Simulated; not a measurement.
# Relaxation: GePd

input.yaml:

```yaml
crystal:
  lattice:
    - [5.755868, 0.0, 0.0]
    - [0.0, 3.465268, 0.0]
    - [0.0, 0.0, 6.230713]
  atoms:
    - { symbol: Ge, position: [0.19, 0.25, 0.575] }
    - { symbol: Ge, position: [0.31, 0.75, 0.075] }
    - { symbol: Ge, position: [0.69, 0.25, 0.925] }
    - { symbol: Ge, position: [0.81, 0.75, 0.425] }
    - { symbol: Pd, position: [0.005, 0.25, 0.188] }
    - { symbol: Pd, position: [0.495, 0.75, 0.688] }
    - { symbol: Pd, position: [0.505, 0.25, 0.312] }
    - { symbol: Pd, position: [0.995, 0.75, 0.812] }
  symmetry: { tolerance: 0.0003 }
kpoints:
  mp_grid: { grid: [5, 7, 4], shift: [0, 0, 0] }
magnetization:
  spin_polarized: false
scf:
  occupations: { method: fermi_dirac }
  lower_state_search: "off"
hamiltonian:
  pseudopotentials: { kind: paw }
  xc: pbe
basis:
  ecutwfc: 420
  fft_grid_basis: typed
relax:
  max_steps: 80
  cell: { p_target: 0.0 }
  f_tol: 0.03
output:
  forces: true
  stress: true
  eigenvalues: true
  bader: true
  populations: true
  elf: true
  write_potential: true
  volumetric_format: npy
  dos:
    e_range: [-12, 8]
    de: 0.05
    projected: { site_lists: { Ge: [Ge], Pd: [Pd] } }
checkpoint:
  read: saved_state
```

The command:

```bash
dft run input.yaml --threads 2 --pin off --max-ram 2560MiB --backend cpu --events-out ev --progress --plain --runs-dir out
```

Origin of the cell: a database entry, scaled a little.

The smearing width isn't typed, so it takes its default of 0.1 eV.

The saved state is a converged single point of the same cell.

Steps («new basis» is an SCF on plane waves selected anew at the same cell):

```tsv
step	ΔF (meV/atom)	max force component (eV/Å)	P (GPa)	volume (Å³)	SCF iterations	step was
1	0.0	0.480	10.28	124.28	7	accepted
2	-31.6	0.139	-1.85	135.14	8	accepted
3	-34.2	0.085	-0.32	133.17	7	accepted
4	-34.6	0.029	0.04	132.72	6	accepted
5	-34.6	0.002	0.00	132.73	6	accepted
6	-35.0	0.002	-0.01	132.73	8	new basis
```

Step 1, with forces in eV/Å:

```xyz
8
Lattice="5.756 0.000 0.000 0.000 3.465 0.000 0.000 0.000 6.231" Properties=species:S:1:pos:R:3:forces:R:3 pbc="T T T" step=1
Ge    1.094    0.866    3.583   -0.480    0.000    0.097
Ge    1.784    2.599    0.467    0.480    0.000    0.097
Ge    3.972    0.866    5.763   -0.480    0.000   -0.097
Ge    4.662    2.599    2.648    0.480    0.000   -0.097
Pd    0.029    0.866    1.171    0.061    0.000    0.293
Pd    2.849    2.599    4.287   -0.061    0.000    0.293
Pd    2.907    0.866    1.944    0.061    0.000   -0.293
Pd    5.727    2.599    5.059   -0.061    0.000   -0.293
```

Step 2, with forces in eV/Å:

```xyz
8
Lattice="5.888 0.000 0.000 0.000 3.582 0.000 0.000 0.000 6.408" Properties=species:S:1:pos:R:3:forces:R:3 pbc="T T T" step=2
Ge    1.125    0.895    3.691   -0.139    0.000    0.053
Ge    1.819    2.686    0.487    0.139    0.000    0.053
Ge    4.069    0.895    5.920   -0.139    0.000   -0.053
Ge    4.763    2.686    2.717    0.139    0.000   -0.053
Pd    0.018    0.895    1.234   -0.011    0.000    0.035
Pd    2.926    2.686    4.438    0.011    0.000    0.035
Pd    2.962    0.895    1.970   -0.011    0.000   -0.035
Pd    5.870    2.686    5.174    0.011    0.000   -0.035
```

Step 3, with forces in eV/Å:

```xyz
8
Lattice="5.862 0.000 0.000 0.000 3.567 0.000 0.000 0.000 6.369" Properties=species:S:1:pos:R:3:forces:R:3 pbc="T T T" step=3
Ge    1.101    0.892    3.671   -0.085    0.000    0.036
Ge    1.829    2.675    0.487    0.085    0.000    0.036
Ge    4.032    0.892    5.883   -0.085    0.000   -0.036
Ge    4.760    2.675    2.698    0.085    0.000   -0.036
Pd    0.024    0.892    1.214   -0.014    0.000    0.057
Pd    2.907    2.675    4.399    0.014    0.000    0.057
Pd    2.955    0.892    1.970   -0.014    0.000   -0.057
Pd    5.838    2.675    5.155    0.014    0.000   -0.057
```

Step 4, with forces in eV/Å:

```xyz
8
Lattice="5.860 0.000 0.000 0.000 3.569 0.000 0.000 0.000 6.346" Properties=species:S:1:pos:R:3:forces:R:3 pbc="T T T" step=4
Ge    1.090    0.892    3.664    0.010    0.000   -0.003
Ge    1.840    2.677    0.491   -0.010    0.000   -0.003
Ge    4.020    0.892    5.855    0.010    0.000    0.003
Ge    4.770    2.677    2.682   -0.010    0.000    0.003
Pd    0.021    0.892    1.213    0.004    0.000   -0.029
Pd    2.909    2.677    4.386   -0.004    0.000   -0.029
Pd    2.951    0.892    1.960    0.004    0.000    0.029
Pd    5.839    2.677    5.133   -0.004    0.000    0.029
```

Step 6, with forces in eV/Å:

```xyz
8
Lattice="5.866 0.000 0.000 0.000 3.567 0.000 0.000 0.000 6.343" Properties=species:S:1:pos:R:3:forces:R:3 pbc="T T T" step=6
Ge    1.091    0.892    3.662   -0.001    0.000    0.000
Ge    1.842    2.675    0.491    0.001    0.000    0.000
Ge    4.025    0.892    5.852   -0.001    0.000    0.000
Ge    4.775    2.675    2.681    0.001    0.000    0.000
Pd    0.022    0.892    1.209    0.000    0.000    0.002
Pd    2.911    2.675    4.380    0.000    0.000    0.002
Pd    2.955    0.892    1.962    0.000    0.000   -0.002
Pd    5.844    2.675    5.134    0.000    0.000   -0.002
```

```
Free energy lowered by                                                                 : 35.0 meV/atom
Volume change                                                                          : 6.81 %
Final pressure                                                                         : -0.01 GPa
Relaxation steps listed                                                                : 6
Formation energy (elements under the same functional, gases as molecules, uncorrected) : -0.452 eV/atom
Gap on the mesh                                                                        : none (metal)
```

Caveats: the relaxation held the start's symmetry, so the end may be a saddle point.

The run took 110 s on 2 threads of Arm Neoverse V1 (shared host), peak memory 0.61 GiB, from a saved density.
